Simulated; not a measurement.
**CaWO4, one structure, two calculations**

Cell: a structure deposited in the COD, its atoms then relaxed with PBE in this cell.

```cif
data_CaWO4
_symmetry_space_group_name_H-M 'I4_1/a:1'
_symmetry_Int_Tables_number 88
_cell_length_a 5.2429
_cell_length_b 5.2429
_cell_length_c 11.3737
_cell_angle_alpha 90.000
_cell_angle_beta 90.000
_cell_angle_gamma 90.000
loop_
_atom_site_label
_atom_site_type_symbol
_atom_site_symmetry_multiplicity
_atom_site_Wyckoff_symbol
_atom_site_fract_x
_atom_site_fract_y
_atom_site_fract_z
Ca Ca 4 b 0.5000 0.0000 0.2500
W W 4 a 0.0000 0.5000 0.2500
O O 16 f 0.1538 0.2572 0.3363
```

One atom of each set is listed; the run and its k-mesh use a cell of 12 atoms with edges of 6.79, 6.79, 6.79 Å.

First run. Computed with an electronic-structure code: DFT, PBE, plane waves and PAW, scalar-relativistic, 420 eV cutoff, Γ-centred 7×7×7 k-points, Fermi–Dirac smearing 0.01 eV.

```tsv
site	V_zz (10²¹ V/m²)	η
Ca	-1.28	0.00
W	15.00	0.00
O	2.27	0.49
```

Second run. The same atoms and settings, except that the functional is r2SCAN and the cutoff is 500 eV.

Problem. Given the first result, estimate the second.

Solution. 

| site | V_zz | η | change of V_zz |
| --- | --- | --- | --- |
| Ca | -1.32 | 0.00 | -0.04 |
| W | 15.13 | 0.00 | +0.13 |
| O | 2.53 | 0.45 | +0.26 |

The largest change of V_zz is on O, from 2.27 to 2.53. In per cent, |V_zz| changes by +3 on Ca, +1 on W, +11 on O (all sites that start above 0.5).

Without spin–orbit coupling the gradients at and beside W can be off by some per cent, at some sites by more.
For the second run: The largest force is 0.5 eV/Å, so the atoms aren't at the calculated equilibrium and relaxing them would move these values.

Of two timed runs behind this (inputs of 12 atoms), the shorter took 2.7 min of wall time and the longer 4.8 min, on one thread of Arm Neoverse N1. Launch command: `dft run input.yaml --threads 1 --pin off --max-ram 3072MiB --backend cpu --events-out ev --progress --plain --runs-dir out`. The hosts were shared, so the times are rough. The program was a development build.
